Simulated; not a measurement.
# BW2 (I4/mcm): settings compared

Aim: see how the results for BW2 move with the level of theory and the settings. Levels: LDA, PBE, PBEsol. Tasks: relaxation of cell and atoms.

Everything below comes from runs of the program. Logs are shortened: lines on timing, memory, paths and dates and some standing lists are left out, and cuts for length are marked.

## 1. The structure

Symmetry: I4/mcm, No. 140, tetragonal system. The conventional cell has a = 5.568 Å, b = 5.568 Å, c = 4.744 Å, α = 90.00°, β = 90.00°, γ = 90.00°. Around W (site symmetry m2m) lie 4 B at 2.38 Å and 3 W at 2.66 to 2.69 Å. B (site symmetry 422) has 2 B at 2.37 Å and 8 W at 2.38 Å as nearest neighbours.

## 2. Relaxation of cell and atoms, LDA

input.yaml reads:

```yaml
crystal:
  lattice:
    - [-2.784, 2.784, 2.372]
    - [2.784, -2.784, 2.372]
    - [2.784, 2.784, -2.372]
  atoms:
    - { symbol: W, position: [0.8308, 0.6692, 0.5] }
    - { symbol: W, position: [0.3308, 0.8308, 0.1616] }
    - { symbol: W, position: [0.1692, 0.3308, 0.5] }
    - { symbol: W, position: [0.6692, 0.1692, 0.8384] }
    - { symbol: B, position: [0.75, 0.75, 0.0] }
    - { symbol: B, position: [0.25, 0.25, 0.0] }
hamiltonian:
  xc: lda
  pseudopotentials: { kind: paw }
kpoints:
  mp_grid: { grid: [7, 7, 7] }
scf:
  occupations: { method: fermi_dirac, width: 0.05 }
output:
  forces: true
  stress: true
  eigenvalues: true
relax:
  f_tol: 0.01
  max_steps: 40
  cell: { stress_tol: 0.05 }
```

Potentials or basis: built-in PAW.

Command:

```sh
> dft run input.yaml --threads 2 --pin off --max-ram 5632MiB --backend cpu --events-out ev --progress --plain --runs-dir out
```

Standard output:

```text
Warning: RAYON_NUM_THREADS=2 ignored (pool sized by the plan → 2); use --threads N
Engine: dft, x86_64-unknown-linux-gnu
Pseudopotentials: kind: paw
Pseudopotential: W, paw, valence charge 14, recommended cutoff 420 eV (normal), W.paw
Pseudopotential: B, paw, valence charge 3, recommended cutoff 420 eV (normal), B.paw
Functional definition: SPW92
  exchange = slater_x
  correlation = pw_c
Crystal: 6 atoms, lattice volume = 73.538 Å³
Basis set: ecut = 420 eV, 1463 PW (Γ)
Bands: 38, of which v1, the nominal top of the filled ones, is band 31 counted from 1 (30 counted from 0)
Symmetry: 16 space group operations
Space group: I4/mcm (ITA 140), of the structure as read, at distance tolerance 4.2e-5 Å
k-points: 40 of 343
Non-local potential: W, projectors of the file, l = 0: 3, l = 1: 2, l = 2: 2, l = 3: 1
Non-local potential: B, projectors of the file, l = 0: 2, l = 1: 2, l = 2: 1
PAW form: soft (Blöchl's): semilocal exchange-correlation on the pseudo side does not see the compensation charge
PAW frozen core: W, regenerated for the run's functional, and the local potential with it (the file was generated under x = pbe(κ = 0.804, μ = 0.2195149727645171), c = pbe(β = 0.06672455060314922))
PAW frozen core: B, regenerated for the run's functional, and the local potential with it (the file was generated under x = pbe(κ = 0.804, μ = 0.2195149727645171), c = pbe(β = 0.06672455060314922))
PAW one-centre angular grid: W, 590 points (default); XC on 64 Gauss nodes
PAW one-centre angular grid: B, 110 points (default); XC on 64 Gauss nodes
Initial density: superposition of atomic densities (neutral atoms: chi_scale 0, normalization atom), corrected by the library's trained network
Initial wavefunctions: pseudopotential atomic-orbital guess
Functional: x = slater, c = lda
SCF iter   1: F=—  HF=-40820.632125 eV  |F-HF|=—  |Δ(HF+E_count)|=         —  Δρ=7.16e-3  dr2=3.86e-2  ethr=1.77e-3  ⟨swp⟩=5.8  Hψ=6023  notcnv=0  defer=6
preconditioner: auto → Kerker (q_TF=auto, 2.652 Å⁻¹)  [metal: Δε(μ)=0.027 eV  Ē_g=6.320 eV  σ=0.050 eV  W_gap=0.13  n_scr=18 (ndim 8)  ℏωp=23.7 eV  f_vac=0.000  D(μ)=3.39/eV (n_scr^D=34)]
SCF iter   2: F=—  HF=-40820.625018 eV  |F-HF|=—  |Δ(HF+E_count)|=   7.11e-3  Δρ=4.06e-3  dr2=1.14e-2  ethr=6.23e-5  ⟨swp⟩=1.1  Hψ=1844  notcnv=0  defer=9
SCF iter   3: F=—  HF=-40820.622263 eV  |F-HF|=—  |Δ(HF+E_count)|=   2.75e-3  Δρ=4.62e-4  dr2=8.97e-5  ethr=1.84e-5  ⟨swp⟩=2.0  Hψ=2097  notcnv=0  defer=9
SCF iter   4: F=—  HF=-40820.622243 eV  |F-HF|=—  |Δ(HF+E_count)|=   1.99e-5  Δρ=5.42e-5  dr2=1.21e-6  ethr=1.45e-7  ⟨swp⟩=2.4  Hψ=2440  notcnv=0  defer=9
iter 5 did not close the SCF: its close was put off for the readings that it lacked (scf_convergence_deferred on its scf_iter line)
SCF iter   5: F=-40820.622243 eV  HF=-40820.622243 eV  |F-HF|=2.42e-8  |Δ(HF+E_count)|=   2.54e-7  Δρ=1.01e-5  dr2=5.93e-8  ethr=1.95e-9  ⟨swp⟩=2.1  Hψ=2308  notcnv=0  defer=9
SCF iter   6: F=-40820.622243 eV  HF=-40820.622243 eV  |F-HF|=3.35e-10  |Δ(HF+E_count)|=   1.69e-8  Δρ=1.41e-6  dr2=9.72e-10  ethr=9.56e-11  ⟨swp⟩=6.4  Hψ=5616  notcnv=0
[... 71 lines left out ...]
--- Per-component energies (eV) ---
  E_band       = -273.632191
  E_kinetic    = 1912.722615
  E_local      = -2483.028166  (includes V_loc(G=0)·N_el)
  E_nonlocal   = 47.505670
  E_hartree    = 908.396189
  E_xc         = -1130.153707
  E_vxc        = -1039.571418  (∫ρ·V_xc dr)
  E_paw        = -33384.359569  (= ΣΔE_a)
  E_vpaw       = -528.053036  (= ΣTr[D̂ρ^β])
  E_aug_tail   = -0.000233  (compensation charges beyond the density's cutoff)
  E_ewald      = -6692.963020
  E_core_change = 1.224280  (= ΣΔE_core)
  E_smearing   = -0.028444  (= −TS)
  E_closure    = 0.000000  (closes the sum)
  Σ components = -40820.684385   (vs F -40820.684385, Δ=0.00e0)
--- Forces (eV/Å), atoms counted from 1 ---
  atom   1  W      0.00218569    -0.00218569     0.00000000
  atom   2  W     -0.00218569    -0.00218569     0.00000000
  atom   3  W     -0.00218569     0.00218569     0.00000000
  atom   4  W      0.00218569     0.00218569     0.00000000
  atom   5  B     -0.00000000     0.00000000     0.00000000
  atom   6  B     -0.00000000     0.00000000     0.00000000
  max |Σ_I F_I| component: 1.80e-16 eV/Å
--- Stress (GPa, compression-positive) ---
        0.016234       0.000000       0.000000
        0.000000       0.016234       0.000000
        0.000000       0.000000       0.003404
  P = ⅓ Tr σ = 0.0120 GPa (0.120 kbar)
--- Band table (eV; the first three rows and the last of 40) ---
  k-point 0: bands = ["-51.9855", "-51.8873", "-51.8079", "-51.8079", "-16.6399", "-16.5881", "-16.5881", "-16.5052", "-16.5052", "-16.3737", "-16.3126", "-16.0094", "-15.9615", "-15.6376", "-15.6095", "-15.6095", "9.7168", "13.6238", "16.0229", "17.2436", "17.2436", "17.4513", "17.6063", "18.5664", "18.5664", "18.7655", "18.7655", "19.3314", "20.4427", "20.8805", "22.0766", "22.8792", "22.8792", "23.5054", "24.5670", "24.5670", "25.4642", "27.8140"]
  k-point 1: bands = ["-51.9786", "-51.8885", "-51.8138", "-51.8079", "-16.6449", "-16.6136", "-16.5885", "-16.5062", "-16.5048", "-16.3346", "-16.2573", "-16.0433", "-15.9275", "-15.6670", "-15.6443", "-15.6132", "9.9738", "13.7843", "15.5856", "16.6669", "17.7065", "17.7368", "17.8784", "18.0485", "18.4892", "18.5910", "18.8412", "19.2623", "20.5944", "20.9465", "22.0321", "22.3141", "22.4778", "24.0578", "24.6377", "25.1408", "25.6313", "27.1291"]
  k-point 2: bands = ["-51.9608", "-51.8908", "-51.8295", "-51.8080", "-16.6642", "-16.6107", "-16.5893", "-16.4979", "-16.4785", "-16.2728", "-16.1948", "-16.1196", "-15.8511", "-15.7855", "-15.6660", "-15.6255", "10.6665", "14.2309", "14.9399", "16.0603", "16.9350", "17.7510", "17.9870", "18.0077", "18.4086", "18.7200", "19.0240", "19.1663", "20.9374", "21.4851", "21.6111", "21.8069", "21.9660", "24.4896", "24.5980", "25.9458", "25.9714", "26.1197"]
  k-point 39: bands = ["-51.8988", "-51.8920", "-51.8632", "-51.8360", "-16.9102", "-16.6904", "-16.6432", "-16.3931", "-16.3798", "-16.3023", "-16.0104", "-15.9918", "-15.7840", "-15.7820", "-15.7351", "-15.7208", "12.9110", "14.1165", "14.9672", "15.0067", "16.0440", "16.8395", "17.4435", "18.1595", "18.6119", "19.3991", "19.5043", "19.7203", "20.1612", "20.8005", "21.1685", "22.1465", "22.4372", "22.5560", "23.3964", "24.5146", "24.7679", "25.0030"]
--- Relaxed structure (4 steps of the walk, 3 accepted, 1 SCFs on fresh bases) ---
  F+E_penalty+E_count = -40820.68438530 eV   max|allowed force component| = 2.186e-3 eV/Å   (the final SCF, on the basis selected at the relaxed cell)
  cell:  # Å, volume = 71.5704 Å³
    - [-2.752050101961829, 2.752050101961829, 2.3624384433261367]
    - [2.752050101961829, -2.752050101961829, 2.3624384433261367]
    - [2.752050101961829, 2.752050101961829, -2.3624384433261367]
  atoms:
    - { symbol: W, position: [0.8301843326158223, 0.6698156673841779, 0.5000000000000001] }
    - { symbol: W, position: [0.33018433261582203, 0.8301843326158223, 0.1603686652316443] }
    - { symbol: W, position: [0.16981566738417792, 0.33018433261582214, 0.5] }
    - { symbol: W, position: [0.669815667384178, 0.16981566738417794, 0.8396313347683559] }
    - { symbol: B, position: [0.75, 0.75, -1.3541694921472752e-35] }
    - { symbol: B, position: [0.25, 0.25, -2.256949153578792e-35] }
```

Run time: 14 s. Hardware: 2 threads of AMD EPYC 7R43 (Zen 3), shared host; peak memory 0.45 GiB.

What came out:

```yaml
Free_energy: -40820.6844 eV
Relaxed_volume: 11.93 Å³/atom
Relaxed_cell: a = 4.553 Å, b = 4.553 Å, c = 4.553 Å, α = 105.62°, β = 105.62°, γ = 117.48°
Space_group_after_relaxing_to_0.05_Å: I4/mcm (No. 140)
Energy_gained_by_relaxing: 10.4 meV/atom
Ionic_steps: 4
Pressure_after_relaxing: 0.0 GPa
Largest_force_after_relaxing: 0.003 eV/Å
Band_gap_on_the_k_mesh: none (metal or under the smearing width)
```

Forces on the atoms (eV/Å):
```
W    0.002 -0.002  0.000
W   -0.002 -0.002  0.000
W   -0.002  0.002  0.000
W    0.002  0.002  0.000
B    0.000  0.000  0.000
B    0.000  0.000  0.000
```

The path:
| step | energy change (eV) | largest force (eV/Å) | volume (Å³) |
| --- | --- | --- | --- |
| 1 | 0.0000 | 0.1445 | 73.54 |
| 2 | -0.0629 | 0.0037 | 71.70 |
| 3 | -0.0633 | 0.0031 | 71.57 |
| 4 | -0.0621 | 0.0031 | 71.57 |

Final structure:
```
CELL_PARAMETERS angstrom
-2.75205 2.75205 2.36244
2.75205 -2.75205 2.36244
2.75205 2.75205 -2.36244
ATOMIC_POSITIONS crystal
W 0.83018 0.66982 0.50000
W 0.33018 0.83018 0.16037
W 0.16982 0.33018 0.50000
W 0.66982 0.16982 0.83963
B 0.75000 0.75000 0.00000
B 0.25000 0.25000 0.00000
```

Caveat: the plane-wave basis is chosen anew once the cell has moved, so the energies of steps on either side of that aren't comparable; the PAW data sets come from PBE, with cores solved anew for the run's functional, which leaves a small shift of forces and pressure.

## 3. Relaxation of cell and atoms, PBE

Changes to input.yaml since step 2:

```diff
@@ -13,3 +13,3 @@
 hamiltonian:
-  xc: lda
+  xc: pbe
   pseudopotentials: { kind: paw }
```

Potentials or basis: built-in PAW.

Command:

```sh
> dft run input.yaml --threads 2 --pin off --max-ram 5632MiB --backend cpu --events-out ev --progress --plain --runs-dir out
```

Run time: 21 s. Hardware: 2 threads of AMD EPYC 7R43 (Zen 3), shared host; peak memory 0.47 GiB.

It converged, with:

* Free energy: -41852.7226 eV
* Relaxed volume: 12.43 Å³/atom
* Relaxed cell: a = 4.616 Å, b = 4.616 Å, c = 4.616 Å, α = 105.59°, β = 105.59°, γ = 117.54°
* Space group after relaxing (to 0.05 Å): I4/mcm (No. 140)
* Energy gained by relaxing: 3.1 meV/atom
* Ionic steps: 6
* Pressure after relaxing: 0.0 GPa
* Band gap on the k mesh: none (metal or under the smearing width)

Step by step:
```tsv
step	energy change (eV)	largest force (eV/Å)	volume (Å³)
1	0.0000	0.1125	73.54
2	-0.0175	0.0263	74.63
3	-0.0176	0.0076	74.58
4	-0.0184	0.0075	74.58
5	-0.0184	0.0003	74.59
6	-0.0184	0.0003	74.59
```

Final structure:
```
W B
1.0
    -2.79129    2.79129    2.39328
     2.79129   -2.79129    2.39328
     2.79129    2.79129   -2.39328
W B
4 2
Direct
  0.83003 0.66997 0.50000
  0.33003 0.83003 0.16007
  0.16997 0.33003 0.50000
  0.66997 0.16997 0.83993
  0.75000 0.75000 0.00000
  0.25000 0.25000 0.00000
```

Levels at points of the mesh, in eV from the Fermi level:
```
           k point  band 27  band 28  band 29  band 30  band 31  band 32  band 33  band 34  band 35  band 36
(0.00, 0.00, 0.00)    -3.26    -2.72    -1.55    -1.12     0.01     0.80     0.80     1.38     2.37     2.37
```

Caveat: the plane-wave basis is chosen anew once the cell has moved, so the energies of steps on either side of that aren't comparable. Zero-point motion and thermal expansion aren't in these numbers.

## 4. Relaxation of cell and atoms, PBEsol

Changes to input.yaml since step 3:

```diff
@@ -13,3 +13,3 @@
 hamiltonian:
-  xc: pbe
+  xc: pbesol
   pseudopotentials: { kind: paw }
```

Potentials or basis: built-in PAW.

Command:

```sh
> dft run input.yaml --threads 2 --pin off --max-ram 5632MiB --backend cpu --events-out ev --progress --plain --runs-dir out
```

Standard output:

```text
Warning: RAYON_NUM_THREADS=2 ignored (pool sized by the plan → 2); use --threads N
[... 4 set-up lines as earlier in the session ...]
Functional definition: PBEsol
  exchange = pbesol_x
  correlation = pbesol_c
Crystal: 6 atoms, lattice volume = 73.538 Å³
Basis set: ecut = 420 eV, 1463 PW (Γ), exchange–correlation on 64×64×64 points (8 copies of the dense FFT grid, shifted against one another)
Bands: 38, of which v1, the nominal top of the filled ones, is band 31 counted from 1 (30 counted from 0)
[... 2 set-up lines as earlier in the session ...]
k-points: 40 of 343
[... 9 set-up lines as earlier in the session ...]
Functional: x = pbesol(κ = 0.804, μ = 0.12345679012345678), c = pbesol(β = 0.046)
SCF iter   1: F=—  HF=-41333.416706 eV  |F-HF|=—  |Δ(HF+E_count)|=         —  Δρ=5.83e-3  dr2=2.54e-2  ethr=1.77e-3  ⟨swp⟩=5.8  Hψ=6047  notcnv=0  defer=6
preconditioner: auto → Kerker (q_TF=auto, 2.652 Å⁻¹)  [metal: Δε(μ)=0.005 eV  Ē_g=6.393 eV  σ=0.050 eV  W_gap=0.02  n_scr=18 (ndim 8)  ℏωp=23.7 eV  f_vac=0.000  D(μ)=3.19/eV (n_scr^D=18)]
[... 99 lines left out ...]
  E_ewald      = -6654.420340
  E_core_change = 0.916591  (= ΣΔE_core)
  E_smearing   = -0.027031  (= −TS)
  E_closure    = 0.000000  (closes the sum)
  Σ components = -41333.420994   (vs F -41333.420994, Δ=0.00e0)
--- Forces (eV/Å), atoms counted from 1 ---
  atom   1  W     -0.00003085     0.00003085     0.00000000
  atom   2  W      0.00003085     0.00003085     0.00000000
  atom   3  W      0.00003085    -0.00003085     0.00000000
  atom   4  W     -0.00003085    -0.00003085     0.00000000
  atom   5  B      0.00000000     0.00000000     0.00000000
  atom   6  B     -0.00000000     0.00000000     0.00000000
  max |Σ_I F_I| component: 6.94e-18 eV/Å
--- Stress (GPa, compression-positive) ---
       -0.007771      -0.000000      -0.000000
       -0.000000      -0.007771       0.000000
       -0.000000      -0.000000       0.001286
  P = ⅓ Tr σ = -0.0048 GPa (-0.048 kbar)
--- Band table (eV; the first three rows and the last of 40) ---
  k-point 0: bands = ["-52.2208", "-52.1306", "-52.0559", "-52.0559", "-16.8458", "-16.8070", "-16.8070", "-16.7284", "-16.7284", "-16.6041", "-16.5407", "-16.2651", "-16.2088", "-15.9016", "-15.8740", "-15.8740", "9.4999", "13.4484", "15.8231", "17.0717", "17.0717", "17.2320", "17.4403", "18.3298", "18.3298", "18.5497", "18.5497", "19.0900", "20.2724", "20.6893", "21.8594", "22.6456", "22.6456", "23.2644", "24.2895", "24.2895", "25.2255", "27.5464"]
  k-point 1: bands = ["-52.2144", "-52.1316", "-52.0613", "-52.0559", "-16.8531", "-16.8310", "-16.8074", "-16.7293", "-16.7234", "-16.5677", "-16.4909", "-16.2965", "-16.1768", "-15.9277", "-15.9080", "-15.8776", "9.7505", "13.6048", "15.3942", "16.4740", "17.5169", "17.5416", "17.7006", "17.8563", "18.2827", "18.3411", "18.6216", "19.0234", "20.4183", "20.7455", "21.8156", "22.0852", "22.2561", "23.8118", "24.3553", "24.8532", "25.3842", "26.8091"]
  k-point 2: bands = ["-52.1981", "-52.1337", "-52.0759", "-52.0560", "-16.8786", "-16.8233", "-16.8081", "-16.7135", "-16.7033", "-16.5105", "-16.4331", "-16.3670", "-16.1047", "-16.0390", "-15.9289", "-15.8890", "10.4262", "14.0371", "14.7294", "15.8809", "16.7483", "17.5706", "17.8231", "17.8301", "18.2114", "18.4643", "18.7958", "18.9330", "20.7557", "21.2693", "21.4107", "21.5778", "21.7425", "24.2150", "24.3492", "25.6670", "25.6826", "25.8154"]
  k-point 39: bands = ["-52.1408", "-52.1345", "-52.1067", "-52.0822", "-17.1111", "-16.9022", "-16.8499", "-16.6230", "-16.6079", "-16.5355", "-16.2592", "-16.2432", "-16.0419", "-16.0389", "-15.9949", "-15.9813", "12.6067", "13.9618", "14.7675", "14.7904", "15.8235", "16.6999", "17.2232", "17.9907", "18.3586", "19.1827", "19.2952", "19.5329", "19.9570", "20.5700", "20.9690", "21.9271", "22.2305", "22.3466", "23.2122", "24.2381", "24.5233", "24.7476"]
--- Relaxed structure (5 steps of the walk, 4 accepted, 1 SCFs on fresh bases) ---
  F+E_penalty+E_count = -41333.42099375 eV   max|allowed force component| = 3.085e-5 eV/Å   (the final SCF, on the basis selected at the relaxed cell)
  cell:  # Å, volume = 72.8169 Å³
    - [-2.7696838216079493, 2.7696838216079493, 2.373078335200954]
    - [2.7696838216079493, -2.7696838216079493, 2.373078335200954]
    - [2.7696838216079493, 2.7696838216079493, -2.373078335200954]
  atoms:
    - { symbol: W, position: [0.8302455134111231, 0.6697544865888767, 0.49999999999999994] }
    - { symbol: W, position: [0.33024551341112307, 0.8302455134111231, 0.1604910268222463] }
    - { symbol: W, position: [0.16975448658887685, 0.3302455134111231, 0.5] }
    - { symbol: W, position: [0.6697544865888768, 0.16975448658887687, 0.8395089731777536] }
    - { symbol: B, position: [0.75, 0.75, -3.894404355192182e-20] }
    - { symbol: B, position: [0.24999999999999997, 0.24999999999999997, -3.8944043551921816e-20] }
```

Wall time 16 s (2 threads of AMD EPYC 7R43 (Zen 3), shared host); peak memory 0.46 GiB.

Results:

```
Free energy                            : -41333.4210 eV
Relaxed volume                         : 12.14 Å³/atom
Relaxed cell                           : a = 4.580 Å, b = 4.580 Å, c = 4.580 Å, α = 105.58°, β = 105.58°, γ = 117.58°
Space group after relaxing (to 0.05 Å) : I4/mcm (No. 140)
Energy gained by relaxing              : 1.7 meV/atom
Ionic steps                            : 5
Pressure after relaxing                : 0.0 GPa
Band gap on the k mesh                 : none (metal or under the smearing width)
```

Step by step:
```tsv
step	energy change (eV)	largest force (eV/Å)	volume (Å³)
1	0.0000	0.1070	73.54
2	-0.0104	0.0214	72.86
3	-0.0106	0.0141	72.79
4	-0.0106	0.0000	72.82
5	-0.0101	0.0000	72.82
```

Final structure:
```
CELL_PARAMETERS angstrom
-2.76968 2.76968 2.37308
2.76968 -2.76968 2.37308
2.76968 2.76968 -2.37308
ATOMIC_POSITIONS crystal
W 0.83025 0.66975 0.50000
W 0.33025 0.83025 0.16049
W 0.16975 0.33025 0.50000
W 0.66975 0.16975 0.83951
B 0.75000 0.75000 0.00000
B 0.25000 0.25000 0.00000
```

Caveat: the plane-wave basis is chosen anew once the cell has moved, so the energies of steps on either side of that aren't comparable; the PAW data sets come from PBE, with cores solved anew for the run's functional, which leaves a small shift of forces and pressure. Spin-orbit coupling is left out, which matters for the levels of W.

## 5. Summary

```csv
level,gap on the mesh (eV),pressure (GPa),relaxed volume (Å³/atom)
LDA,none,0.0,11.93
PBE,none,0.0,12.43
PBEsol,none,0.0,12.14
```

Alike in all rows: task relaxation of cell and atoms; potentials or basis built-in PAW; no spin polarisation; cell relaxed; k mesh 7 × 7 × 7; cutoff (eV) 420; smearing fermi-dirac 0.05 eV.

Caveats: the plane-wave basis is chosen anew once the cell has moved, so the energies of steps on either side of that aren't comparable; the PAW data sets come from PBE, with cores solved anew for the run's functional, which leaves a small shift of forces and pressure (some runs).

Total energies depend on the potentials used, so only differences within one code and one set of settings carry meaning.
